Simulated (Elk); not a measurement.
ZnSe (Stilleite) under changes of volume

One of the cells (23.212 Å³/atom); the others are scaled copies at fixed shape and fractional positions:

```
Se Zn
1.0
     0.00000    2.85257    2.85257
     2.85257    0.00000    2.85257
     2.85257    2.85257    0.00000
Se Zn
1 1
Cartesian
  4.2789 4.2789 4.2789
  0.0000 0.0000 0.0000
```

| Quantity | Value |
| --- | --- |
| Program | Elk 11.2.3 (patched build) |
| Functional | PBE |
| Potentials or basis | APW+lo converged |
| rgkmax | 10 |
| k mesh | 8 × 8 × 8 |
| Occupations | fermi-dirac, width 0.05 eV |
| Spin | no spin polarisation |

```tsv
volume (Å³/atom)	energy over the lowest point (meV/atom)	gap on the mesh (eV)
21.391	42.04	1.54
21.846	25.25	1.45
22.301	?	?
23.212	0.84	1.21
23.667	0.00	1.13
24.122	2.16	1.06
```

Problem. What does the run at 22.301 Å³/atom give?

Solution. Energy over the lowest point 13.03 meV/atom; gap on the mesh 1.37 eV.

Worked out: A Birch-Murnaghan fit of order 3 (a polynomial in V^(-2/3)) to the other rows has its minimum at 23.56 Å³/atom with B0 = V·E''(V) = 57 GPa and B' = 4.4. It gives 13.09 meV/atom at 22.301 Å³/atom, against the run's 13.03. A straight line through the other rows of the gap, of slope -4 eV per unit of ln V (its deformation potential), gives 1.37 eV, against the run's 1.37.

Energies are extrapolated to zero smearing.

Caveats: some core charge leaks from the spheres.

Spin-orbit coupling on Se is left out.

Run times: 6 timed runs behind this (PBE equation of state; inputs of 2 atoms) took 2.7 to 4.1 min of wall time each (median 2.9 min), on 4 threads of Intel Xeon at 2.5 GHz (Skylake/Cascade Lake). Launch command: `OMP_NUM_THREADS=4 elk`. The hosts were shared with other jobs, which can slow a run.
